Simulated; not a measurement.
# VSe2: band structure with PBEsol

The system is VSe2.

```
Se V
1.0
     3.35500    0.00000    0.00000
    -1.67750    2.90552    0.00000
     0.00000    0.00000    6.13400
Se V
2 1
Direct
  0.66667 0.33333 0.75000
  0.33333 0.66667 0.25000
  0.00000 0.00000 0.00000
```

- Program: an electronic-structure code
- Task: band structure
- Functional: PBEsol
- Potentials or basis: built-in PAW
- Cutoff: 420 eV (not typed: the program's choice for these potentials)
- k mesh: 7 × 7 × 4
- Occupations: fermi-dirac, width 0.05 eV
- Spin: non-collinear spin, ferromagnetic start, spin-orbit coupling
- Starting moments: [[0.0, 0.0, 0.0], [0.0, 0.0, 0.0], [1.155, 1.155, 1.155]] μB
- Path: [["G", "M", "K", "G", "A", "L", "H", "A"], ["L", "M"], ["K", "H"]]
- Points for each segment of the path: 14

| Item | Value |
| --- | --- |
| Pressure | -1.7 GPa |
| Largest force | 0.139 eV/Å |
| Band gap on the k mesh | none (metal or under the smearing width) |
| Net moment | 0.60 μB per cell |
| Absolute moment | 0.78 μB per cell |

Forces in eV/Å, atoms in the order of the input:
```
Se   0.000  0.000 -0.139
Se   0.000  0.000  0.139
V    0.000  0.000  0.000
```

Stress tensor (GPa, compression positive):
```
-2.85  0.00  0.00
 0.00 -2.85  0.00
 0.00  0.00  0.68
```

Levels at the corners of the path, in eV from the Fermi level:
| point | band 43 | band 44 | band 45 | band 46 | band 47 | band 48 |
| --- | --- | --- | --- | --- | --- | --- |
| Γ | -0.39 | 0.13 | 0.18 | 0.18 | 0.68 | 0.70 |
| M | -1.28 | -1.28 | -0.77 | -0.29 | 0.45 | 0.92 |
| K | -2.87 | -2.85 | 0.37 | 0.77 | 0.81 | 0.99 |
| Γ | -0.39 | 0.13 | 0.18 | 0.18 | 0.68 | 0.70 |
| A | 0.17 | 0.17 | 0.34 | 0.47 | 0.49 | 0.82 |
| L | -1.10 | -0.95 | -0.95 | -0.61 | 0.44 | 0.90 |
| H | -2.50 | -2.48 | 0.37 | 0.39 | 0.42 | 0.93 |
| A | 0.17 | 0.17 | 0.34 | 0.47 | 0.49 | 0.82 |
| L | -1.10 | -0.95 | -0.95 | -0.61 | 0.44 | 0.90 |
| M | -1.28 | -1.28 | -0.77 | -0.29 | 0.45 | 0.92 |
| K | -2.87 | -2.85 | 0.37 | 0.77 | 0.81 | 0.99 |
| H | -2.50 | -2.48 | 0.37 | 0.39 | 0.42 | 0.93 |

Moments on the atoms (μB; x, y, z):
```
Se  -0.01 -0.01 -0.01
Se  -0.01 -0.01 -0.01
V    0.32  0.32  0.31
```

Run time: 77 s on 2 threads of Intel(R) Xeon(R) Platinum 8488C (Sapphire Rapids), with other jobs on the host, peak memory 0.94 GiB.

Caveat: this functional lacks dispersion, which binds the layers, so the pressure and a relaxed spacing across them are unreliable; the PAW data sets come from PBE, with cores solved anew for the run's functional, which leaves a small shift of forces and pressure; the thresholds are loose for stress. With open d or f shells a metallic result of PBEsol can be an artefact of self-interaction; +U or a hybrid may open a gap.
